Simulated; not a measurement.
TiO$_{2}$ as a strained film

Method: DFT PBE+U, scalar-relativistic, plane waves, PAW. Settings: 420 eV cutoff, 6×6×10 k-mesh, Gaussian smearing of 0.02 eV, no spin polarisation, U_eff Ti 4.0 eV on d shells.

Starting point, cell and atoms relaxed:

```
Ti O
1.0
     4.64035    0.00000    0.00000
     0.00000    4.64035    0.00000
     0.00000    0.00000    3.00611
Ti O
2 4
Direct
  0.50000 0.50000 0.00000
  0.00000 0.00000 0.50000
  0.69435 0.69435 0.50000
  0.80565 0.19435 0.00000
  0.19435 0.80565 0.00000
  0.30565 0.30565 0.50000
```

The a-b plane is strained alike in both directions, as on a substrate, while c and the atoms relax within the symmetry that the strain leaves. Stress is positive in compression; energies are free energies at the smearing used, per atom.

| strain (%) | c (Å) | σ in plane (GPa) | ΔE (meV/atom) |
| --- | --- | --- | --- |
| -4.5 | 3.1112 | 17.74 | 51.07 |
| -3.0 | 3.0720 | 11.35 | 22.10 |
| -1.5 | 3.0371 | 5.41 | 5.36 |
| +0.0 | 3.0061 | 0.02 | 0.00 |
| +1.5 | 2.9794 | -4.76 | 4.92 |
| +3.0 | 2.9562 | -8.83 | 18.93 |
| +4.5 | 2.9367 | -12.17 | 40.60 |

Problem. Get the biaxial modulus twice, from the stresses and from the energies of the innermost pair.

Solution. From stress: M = −Δσ/Δε = (5.41 − (-4.76)) / 0.030 = 339 GPa. Two in-plane directions each store σε/2, so the energy density is Mε²: M = (mean ΔE)/(V ε²) = 5.14 meV / (10.788 Å³ × 0.015²) × 0.16022 GPa Å³/meV = 339 GPa. The two agree.

Problem. How well does Mε², with M from the stresses, predict the outermost points?

Solution. 46.2 meV predicted against 51.1 computed at -4.5 %; 46.2 meV predicted against 40.6 computed at +4.5 %. Compression costs more than stretching, the usual sign of bonds that stiffen as they shorten.

Problem. How does c respond, and up to what thickness can a film with 1 % or 2 % misfit stay coherent on a thick substrate?

Solution. c answers with ε_c = −0.64 ε. In an isotropic solid that ratio is 2ν/(1 − ν), so ν = r/(2 + r) = 0.24. A film of thickness h stores Mε²h per area, 33.9 mJ/m² per nm at 1 %. The Matthews–Blakeslee balance for pure edge misfit dislocations, h = b/(8πf(1 + ν)) × (ln(h/b) + 1), with b taken as the in-plane vector a = 4.64 Å, solved by iteration, gives 5.0 nm at f = 1 % and 1.7 nm at 2 %. This is an isotropic estimate in which the moduli cancel; the real Burgers vector, glide system, anisotropy and slow kinetics can shift it by a factor of a few, mostly upward.

Time and hardware: 14 of the runs behind this (inputs of 6 atoms) took 9.8 to 82 s of wall time each (median 23 s), on one thread of Arm Neoverse V1 or Arm Neoverse V2. Among them: PBE+U single point, 9.8 s; PBE+U cell relaxation (6 runs), 50 to 82 s each. Launch command: `dft run input.yaml --threads 1 --pin off --max-ram 2560MiB --backend cpu --events-out ev --progress --plain --runs-dir out`. This isn't a like-for-like benchmark. The hosts were shared with other jobs. The program was a development build.
